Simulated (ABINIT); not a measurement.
The system is SbAs.

```
Sb As
1.0
     2.03271    1.17359    3.71659
    -2.03271    1.17359    3.71659
     0.00000   -2.34718    3.71659
Sb As
1 1
Cartesian
  0.0000 0.0000 8.5954
  0.0000 0.0000 2.5544
```

The cell is a database's computed one.

| Item | Value |
| --- | --- |
| Program | ABINIT 10.8.3 (patched build) |
| Task | relaxation of cell and atoms |
| Functional | PBEsol |
| Potentials or basis | JTH PAW PBE v2.0 sp |
| Cutoff | 408 eV |
| k mesh | 6 × 6 × 6 |
| Occupations | fermi-dirac, width 0.05 eV |
| Spin | no spin polarisation |

At the start: pressure -1.5 GPa; volume 26.60 Å³/atom.

How do energy, volume and symmetry change on relaxing?

Over 11 steps the energy falls by 11.9 meV/atom and the volume is 25.26 Å³/atom (-5.0 %); space group R3m (No. 160, to 0.05 Å).

The path:
| step | energy change (eV) | largest force (eV/Å) | pressure (GPa) | volume (Å³) |
| --- | --- | --- | --- | --- |
| 1 | 0.0000 | 0.1122 | -1.55 | 53.20 |
| 2 | -0.0027 | 0.1281 | -1.31 | 52.95 |
| 3 | -0.0139 | 0.2268 | 0.69 | 50.94 |
| 4 | -0.0156 | 0.1979 | 0.64 | 50.87 |
| 5 | -0.0227 | 0.0339 | 0.13 | 50.46 |
| 6 | -0.0230 | 0.0500 | 0.02 | 50.49 |
| 7 | -0.0234 | 0.0590 | -0.08 | 50.51 |
| 8 | -0.0237 | 0.0451 | -0.12 | 50.53 |
| 9 | -0.0239 | 0.0168 | -0.07 | 50.54 |
| 10 | -0.0239 | 0.0020 | -0.01 | 50.53 |
| 11 | -0.0239 | 0.0000 | 0.00 | 50.52 |

Final structure:
```yaml
crystal:
  lattice:
    - [2.02827, 1.17102, 3.54536]
    - [-2.02827, 1.17102, 3.54536]
    - [0.00000, -2.34204, 3.54536]
  atoms:
    - { symbol: Sb, position: [0.76729, 0.76729, 0.76729] }
    - { symbol: As, position: [0.23272, 0.23272, 0.23272] }
```

Caveat: the PAW data sets were made with another functional, which shifts forces and pressure a little; this set keeps more shells in the core, which shifts pressures and gaps.

Cost: a run of the PBEsol cell relaxation behind this (2 atoms in its input) needed 2 min on 4 MPI ranks of AMD EPYC 7571. The command was `mpirun --bind-to none -np 4 abinit run.abi > log 2>&1`. The host was shared with other jobs, which can slow a run.
